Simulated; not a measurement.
**ZrSeS under changes of volume**

One of the cells (25.311 Å³/atom); the others are scaled copies at fixed shape and fractional positions:

```
Zr Se S
1.0
     3.75002    0.00000    0.00000
    -1.87501    3.24762    0.00000
     0.00000    0.00000    6.23482
Zr Se S
1 1 1
Direct
  0.00000 0.00000 0.01251
  0.66667 0.33333 0.75338
  0.33333 0.66667 0.23411
```

The cell comes from a database or a generator and needn't be the stable form of this composition.

| Quantity | Value |
| --- | --- |
| Program | unnamed code |
| Functional | LDA |
| Potentials or basis | all-electron LAPW, scalar-relativistic |
| Cutoff | 212 eV (chosen from the basis error) |
| Basis error allowed | 0.002 eV/atom |
| k mesh | 8 × 8 × 5 |
| Occupations | fermi-dirac, width 0.05 eV |
| Spin | no spin polarisation |

```csv
volume (Å³/atom),energy over the lowest point (meV/atom),pressure (GPa),gap on the mesh (eV),largest force (eV/Å)
23.792,0.00,0.8,0.53,0.470
24.298,?,?,?,?
24.804,6.88,-2.8,0.59,0.113
25.311,18.31,-4.4,0.61,0.329
25.817,34.34,-5.7,0.63,0.531
26.323,54.52,-7.0,0.65,0.718
26.829,78.40,-8.1,0.67,0.891
```

**Question.** What does the run at 24.298 Å³/atom give?

**Answer.** Energy over the lowest point 0.58 meV/atom; pressure -1.1 GPa; gap on the mesh 0.56 eV; largest force 0.212 eV/Å.

Worked out: A Birch-Murnaghan fit of order 3 (a polynomial in V^(-2/3)) to the other rows has its minimum at 23.99 Å³/atom with B0 = V·E''(V) = 91 GPa and B' = 4.1 at fixed shape and positions, which overstates the stiffness. It gives 0.59 meV/atom at 24.298 Å³/atom, against the run's 0.58, and -dE/dV = -1.1 GPa, against -1.1. A straight line through the other rows of the gap, of slope 1.14 eV per unit of ln V, gives 0.56 eV, against the run's 0.56.

Energies are extrapolated to zero smearing.

Caveats: an odd mesh through Γ misses points on the zone boundary, where band edges often lie. Spin-orbit coupling on Se, Zr is left out.

Cost: 7 timed runs behind this (LDA single point; inputs of 3 atoms) took 20 to 23 s of wall time each (median 22 s), on 2 threads of Arm Neoverse V1. Launch command: `dft run input.yaml --threads 2 --pin off --max-ram 6144MiB --backend cpu --events-out ev --progress --plain --runs-dir out`. The hosts were shared with other jobs. The program was a development build.
